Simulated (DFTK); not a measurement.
Runs of DFTK 0.8.2 on TaC. It takes space group Fm-3m (No. 225, cubic). Conventional cell: a = 4.446 Å, b = 4.446 Å, c = 4.446 Å, α = 90.00°, β = 90.00°, γ = 90.00°. Ta (site symmetry m-3m) is surrounded by 6 C at 2.22 Å. Around C (site symmetry m-3m) lie 6 Ta at 2.22 Å. 

| task | level | potentials or basis | k mesh | cutoff (eV) | valence electrons | SCF solver | gap on the mesh (eV) | V0 of scaled cells (Å³/atom) | B0 (GPa) |
| --- | --- | --- | --- | --- | --- | --- | --- | --- | --- |
| equation of state | RPBE | dojo.nc.sr.pbe.v0_5.standard.upf (PBE) | 7 × 7 × 7 | 1116 | C 4, Ta 13 | - | - | 11.31 | 314 |
| band structure | TASK | in-house norm-conserving set (r2SCAN, scalar relativistic) | 8 × 8 × 8 | 1225 | C 4, Ta 13 | - | none | - | - |
| band structure | LDA | cp2k.nc.sr.lda.v0_1.largecore.gth (LDA, GTH, large core) | 10 × 10 × 10 | 1143 | C 4, Ta 5 | - | none | - | - |
| band structure | BJ06 | in-house norm-conserving set (r2SCAN, scalar relativistic) | 8 × 8 × 8 | 1225 | C 4, Ta 13 | ScfAndersonSolver | none | - | - |
| equation of state | LDA | dojo.nc.sr.lda.v0_4_1.standard.upf (LDA) | 7 × 7 × 7 | 1116 | C 4, Ta 13 | - | - | 10.69 | (a) |

Alike in all rows: no spin polarisation; cell as given; smearing fermi-dirac 0.05 eV.

Fill in the values left out.

(a) 360.

Caveats: the potentials were made for another functional, which shifts forces and pressure (some runs); spin-orbit coupling is left out, which moves the levels of the heavy elements (some runs); this set keeps more shells in the core, which shifts pressures and gaps (some runs); the program leaves the constant c of mgga_x_tb09 at 1, so the potential is Becke-Johnson's (BJ06) and not Tran and Blaha's, with levels but no total energy (some runs).

A k mesh can miss the band edges, and the runs leave out spin-orbit coupling on Ta.

A gap of «none» marks a metal or a gap under the smearing width.

Runs at the PBE level aren't shown here.

Time and hardware: 5 timed runs behind this (inputs of 2 atoms) took 63 s to 5.8 min of wall time each (median 3.8 min), on one thread of Intel Xeon Platinum 8488C (Sapphire Rapids). For example: LDA band structure, 63 s; TASK band structure, 3.8 min; LDA equation of state, 5 min; RPBE equation of state, 5.8 min. Launch command: `julia --threads=1 run.jl`. This isn't a like-for-like benchmark. The hosts were shared, so the times are rough.
